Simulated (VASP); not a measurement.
Crystal: Sr3SnO.

```
Sn Sr O
1.0
     5.12000    0.00000    0.00000
     0.00000    5.12000    0.00000
     0.00000    0.00000    5.12000
Sn Sr O
1 3 1
Direct
  0.00000 0.00000 0.00000
  0.50000 0.50000 0.00000
  0.50000 0.00000 0.50000
  0.00000 0.50000 0.50000
  0.50000 0.50000 0.50000
```

Base run:

* Program: VASP 6.6.1
* Functional: revTPSS
* Potentials or basis: VASP PAW PBE potentials, release 64 (Sn_d, Sr_sv, O)
* Cutoff: 520 eV
* k mesh: 5 × 5 × 5
* Occupations: fermi-dirac, width 0.05 eV
* Spin: no spin polarisation

Its results: pressure 0.6 GPa.

Problem. The run is repeated on the same cell with these changes: functional from revTPSS to LAK. What comes out?

Solution. Pressure 2.5 GPa.

Caveats: the PAW data sets were made with another functional, which shifts forces and pressure a little.

Cost: of two timed runs behind this, the shorter needed 13 min of wall time and the longer 15 min, on one MPI rank of AMD EPYC 7R43 (Zen 3) or Intel Xeon Platinum 8259CL (Skylake/Cascade Lake). Shared hosts.
